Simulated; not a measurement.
## Field gradients of Ca4Al6WO16 from run to run

Cell of run 1: a computed structure from the Materials Project (it need not be an observed phase), atoms as given.

```cif
data_Ca4Al6WO16
_symmetry_space_group_name_H-M 'I-43m'
_symmetry_Int_Tables_number 217
_cell_length_a 9.4602
_cell_length_b 9.4602
_cell_length_c 9.4602
_cell_angle_alpha 90.000
_cell_angle_beta 90.000
_cell_angle_gamma 90.000
loop_
_atom_site_label
_atom_site_type_symbol
_atom_site_symmetry_multiplicity
_atom_site_Wyckoff_symbol
_atom_site_fract_x
_atom_site_fract_y
_atom_site_fract_z
Ca Ca 8 c 0.2490 0.2490 0.7510
Al Al 12 d 0.2500 0.5000 0.0000
W W 2 a 0.0000 0.0000 0.0000
O12 O 24 g 0.9563 0.3466 0.3466
O23 O 8 c 0.3896 0.3896 0.3896
```

One atom of each set is listed; the run and its k-mesh use a cell of 27 atoms with edges of 8.19, 8.19, 8.19 Å.

All runs are DFT with the program (plane waves and PAW, scalar-relativistic unless spin–orbit coupling is named, Γ-centred meshes, Fermi–Dirac smearing where given) in this cell.

Run 1: PBE, atoms as given; 420 eV, 3×3×3 k-points, smearing 0.02 eV.
Run 2: r2SCAN, atoms as given; 500 eV, 3×3×3 k-points, smearing 0.02 eV.
Run 3: PBE with spin–orbit coupling, atoms as given; 420 eV, 3×3×3 k-points, smearing 0.02 eV.

| run | Ca V_zz (η) | Al V_zz (η) | O12 V_zz (η) | O23 V_zz (η) |
| --- | --- | --- | --- | --- |
| 1 | 3.21 (0.00) | 1.06 (0.00) | 3.12 (0.55) | 1.76 (0.00) |
| 2 | ? | ? | ? | ? |
| 3 | 3.22 (0.00) | 1.06 (0.00) | 3.12 (0.55) | 1.78 (0.00) |

V_zz in 10²¹ V/m²; 4 of the 5 sets of like atoms are followed.

Q: Estimate the row of run 2.

A: Ca: 3.24 (0.00); Al: 1.07 (0.00); O12: 2.87 (0.49); O23: 1.76 (0.00). It lies nearest to run 1, from whose tensors on these sites it differs by 0.28 at most (largest principal value of the difference, on O12). Taken one at a time, the functional (r2SCAN with its higher cutoff) moves the tensors on these sites by up to 0.28 (largest principal value of the change, on O12), spin–orbit coupling by 0.02 (O23).

With these PAW files V_zz is typically within 2 to 3 % of all-electron values, but misses above 10 % occur on Al. In runs 1, 2, 3 the atoms aren't at the calculated equilibrium (largest force 1.1, 1.7, 1.2 eV/Å).

Time and hardware: 3 timed runs behind this (inputs of 27 atoms) needed 35 s to 6.8 min of wall time each, on one thread of Arm Neoverse V1. Launch command: `dft run input.yaml --threads 1 --pin off --max-ram 2560MiB --backend cpu --events-out ev --progress --plain --runs-dir out`. The hosts were shared, and the program was a development build.
